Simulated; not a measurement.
## Calculated electric field gradients for LiSiB6

The cell is a computed structure from the Materials Project (it need not be an observed phase).

```cif
data_LiSiB6
_symmetry_space_group_name_H-M 'Cmce'
_symmetry_Int_Tables_number 64
_cell_length_a 6.1007
_cell_length_b 10.9753
_cell_length_c 8.4136
_cell_angle_alpha 90.000
_cell_angle_beta 90.000
_cell_angle_gamma 90.000
loop_
_atom_site_label
_atom_site_type_symbol
_atom_site_symmetry_multiplicity
_atom_site_Wyckoff_symbol
_atom_site_fract_x
_atom_site_fract_y
_atom_site_fract_z
Li Li 8 f 0.0000 0.1745 0.6599
Si Si 8 f 0.0000 0.8344 0.6203
B9 B 16 g 0.7346 0.9206 0.5316
B11 B 8 f 0.0000 0.6521 0.5561
B12 B 8 f 0.0000 0.3994 0.6507
B13 B 16 g 0.6592 0.0394 0.6656
```

One atom of each set is listed; the run and its k-mesh use a cell of 32 atoms with edges of 6.28, 6.28, 8.41 Å.

Computed with an electronic-structure code: DFT, r2SCAN, plane waves and PAW, scalar-relativistic, 500 eV cutoff, Γ-centred 6×6×4 k-points, Fermi–Dirac smearing 0.05 eV.

Conventions: |V_zz| ≥ |V_yy| ≥ |V_xx|, η = (V_xx − V_yy)/V_zz, C_Q = eQV_zz/h. ν_Q = 3|C_Q|/[2I(2I − 1)].

⁶Li: I = 1, Q = -0.8080 mb; ¹¹B: I = 3/2, Q = 40.59 mb. Nuclear quadrupole moments: year-2017 set (Pyykkö).

(1) What field gradients does the calculation give at each kind of site?

Results:

(1) 

```json
{"site": "Li", "atoms": "4", "first shell": "9 B at 2.30–2.63 Å, 2 Si at 2.36–2.55 Å", "C_Q (MHz)": "-0.001", "η": "0.91", "ν_Q (MHz)": "0.002"}
{"site": "B9", "atoms": "8", "first shell": "5 B at 1.76–1.82 Å, 1 Si at 2.02 Å; also 2 Li at 2.51–3.24 Å", "C_Q (MHz)": "-0.902", "η": "0.52", "ν_Q (MHz)": "0.451"}
{"site": "B11", "atoms": "4", "first shell": "5 B at 1.80–1.83 Å, 1 Si at 2.07 Å; also 4 Li at 2.40–3.18 Å", "C_Q (MHz)": "-0.795", "η": "0.15", "ν_Q (MHz)": "0.397"}
{"site": "B12", "atoms": "4", "first shell": "5 B at 1.76–1.83 Å, 1 Si at 2.05 Å; also 1 Li at 2.47 Å", "C_Q (MHz)": "-0.552", "η": "0.86", "ν_Q (MHz)": "0.276"}
{"site": "B13", "atoms": "8", "first shell": "6 B at 1.78–1.94 Å; also 2 Li at 2.30–2.55 Å", "C_Q (MHz)": "-1.01", "η": "0.24", "ν_Q (MHz)": "0.506"}
```

At B9 V_zz points along its one bond to Si (within 6°).

Si has no stable isotope with a ground-state quadrupole moment in the table, so these sites are left out.

With these PAW files V_zz is typically within 2 to 3 % of all-electron values, but misses above 10 % occur on Li.

The run behind this (32 atoms in its input) needed 3.1 min (wall time) on one thread of Arm Neoverse V2. The command was `dft run input.yaml --threads 1 --pin off --max-ram 2560MiB --backend cpu --events-out ev --progress --plain --runs-dir out`. The host was shared, so the time is rough. The program was a development build.
